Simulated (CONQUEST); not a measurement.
C under changes of volume

One of the cells (5.672 Å³/atom); the others are scaled copies at fixed shape and fractional positions:

```
C
1.0
     2.52207    0.00000    0.00000
     0.00000    2.52207    0.00000
     0.00000    0.00000    3.56674
C
4
Cartesian
  0.0000 1.2610 0.8917
  1.2610 0.0000 2.6751
  0.0000 0.0000 1.7834
  1.2610 1.2610 0.0000
```

This isn't the form of C at room conditions, which is graphite.

```yaml
Program: CONQUEST 1.3
Functional: PBE
Potentials_or_basis: PseudoDojo NC PBE, SZP, grid of 24 × 24 × 36 points
k_mesh: 10 × 10 × 8
Occupations: fermi-dirac, width 0.05 eV
Spin: no spin polarisation
```

```csv
volume (Å³/atom),energy over the lowest point (meV/atom),pressure (GPa),gap on the mesh (eV)
5.332,85.33,51.0,4.70
5.445,53.63,38.9,4.64
5.558,29.99,28.1,4.59
5.672,13.58,18.5,4.54
5.785,?,?,?
5.899,0.00,1.4,4.44
6.012,1.71,-6.1,4.40
```

Question: What does the run at 5.785 Å³/atom give?

Answer: Energy over the lowest point 3.85 meV/atom; pressure 9.2 GPa; gap on the mesh 4.49 eV.

Worked out: A Birch-Murnaghan fit of order 3 (a polynomial in V^(-2/3)) to the other rows has its minimum at 5.92 Å³/atom with B0 = V·E''(V) = 393 GPa and B' = 4.2. It gives 3.81 meV/atom at 5.785 Å³/atom, against the run's 3.85, and -dE/dV = 9.4 GPa, against 9.2. A straight line through the other rows of the gap, of slope -2.5 eV per unit of ln V, gives 4.49 eV, against the run's 4.49.

Energies are extrapolated to zero smearing.

Caveats: the atomic basis is small; the basis of atomic orbitals isn't converged, which shifts pressures, moduli and gaps; the run breaks the cell's symmetry a little (some runs).

A mesh can miss the band edges.

Time and hardware: 7 timed runs behind this (PBE equation of state) needed 1.7 to 2.1 min of wall time each (median 1.9 min), on one thread of Intel Xeon Platinum 8175M (Skylake/Cascade Lake). Launch command: `Conquest`. The hosts were shared with other jobs.
